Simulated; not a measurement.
## ScIr$_{3}$: what symmetry allows forces and stress to be

```
Sc Ir
1.0
     3.61915    0.00000    0.00000
     0.00000    3.85481    0.00000
     0.00000    0.00000    3.85481
Sc Ir
1 3
Cartesian
  0.0384 0.0000 0.0000
  0.0699 1.9274 1.9274
  1.7554 1.9274 0.0000
  1.7554 0.0000 1.9274
```

All numbers below come from DFT PBE, scalar-relativistic, plane waves, PAW.

Cutoff 420 eV; k points 10×10×10 on the computed 4-atom cell (Γ-centred); Gaussian smearing, width 0.10 eV; no spin polarisation.

This distorted cell has space group P4mm, with 8 operations.

Task: Without a calculation: in which directions can each atom feel a force?

Result: A force must be left unchanged by every operation that keeps its atom in place, so it lies in the space that those operations leave fixed. Atoms that the group maps onto each other feel forces of one size.
```
atom site symmetry operations at the site equivalent to atom allowed force (Cartesian)
 Sc1            4mm                       8                   1   along (1.00, 0.00, 0.00)
 Ir2            4mm                       8                   2   along (1.00, 0.00, 0.00)
 Ir3           2mm.                       4                   3   along (1.00, 0.00, 0.00)
 Ir4           2mm.                       4                   3   along (1.00, 0.00, 0.00)
```

That leaves 3 independent force components of 12, tied by 1 condition that the forces sum to zero, so 2 remain. A relaxation in this cell that keeps the symmetry moves the atoms in these directions alone.

Task: And the stress tensor?

Result: It must be invariant under the point group, which leaves 2 independent components: yz, xz, xy vanish; yy = zz.

Task: Do the computed values obey this?

Result: Yes. Forces (eV/Å):
```
Sc1 -1.562  0.000  0.000
Ir2 -2.147  0.000  0.000
Ir3  1.855  0.000  0.000
Ir4  1.855  0.000  0.000
```

Stress (GPa, compression positive, xx yy zz yz xz xy): 54.54 42.29 42.29 0.00 0.00 0.00. The program imposes the same operations on density, forces and stress, so this confirms the analysis and is no independent test of the calculation.

Spin–orbit coupling is left out, which can shift energies with elements as heavy as these. Spin polarisation was left out, and a magnetic state may lie lower.

Timing: the PBE single point behind this (4 atoms in its input) took 39 s (wall time) on one thread (processor not recorded). Launch command: `dft run input.yaml --threads 1 --pin off --max-ram 1331MiB --backend cpu --events-out ev --progress --plain --runs-dir out`. The program was a development build.
